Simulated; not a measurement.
Migration of Si in ZrSi

These are results of DFT PBE, scalar-relativistic, plane waves, PAW, not measurements. (420 eV cutoff, 3×3×3 k-mesh, Gaussian smearing of 0.10 eV, no spin polarisation)

Host crystal, relaxed:

```
CELL_PARAMETERS angstrom
1.88577 -4.98073 0.00000
1.88577 4.98073 0.00000
0.00000 0.00000 3.77009
ATOMIC_POSITIONS crystal
Zr 0.35487 0.64513 0.75000
Zr 0.64513 0.35487 0.25000
Si 0.07859 0.92141 0.75000
Si 0.92141 0.07859 0.25000
```

In a supercell of 24 host sites, interstitial Si hops to an equivalent place, moving 2.71 Å between the relaxed ends. Climbing-image nudged elastic band at fixed cell with images 0 (start) to 6 (end), the path measured over all atoms, converged to 0.05 eV/Å; the order of the saddle wasn't checked, and the small cell leaves errors of about a tenth of an eV.

Supercell rows in host cell vectors: -1 -2 0; 2 1 0; 0 0 2. Si was set at (0.250, 0.750, 0.250) of the host cell.

At the relaxed start Si has 2 Si at 2.36 Å, 2 Zr at 2.41 Å, 2 Zr at 2.47 Å, 2 Si at 2.70 Å.

What barrier does the band give, and what surrounds the atom at the top?

2.45 eV at image 3, where Si has 2 Zr at 2.27 Å, 2 Si at 2.34 Å, 2 Zr at 3.07 Å, 2 Zr at 3.09 Å.

Cost: 1 run of about 75 core-minutes, on Intel Xeon Processor @ 2.50GHz (Skylake/Cascade Lake) (shared hosts).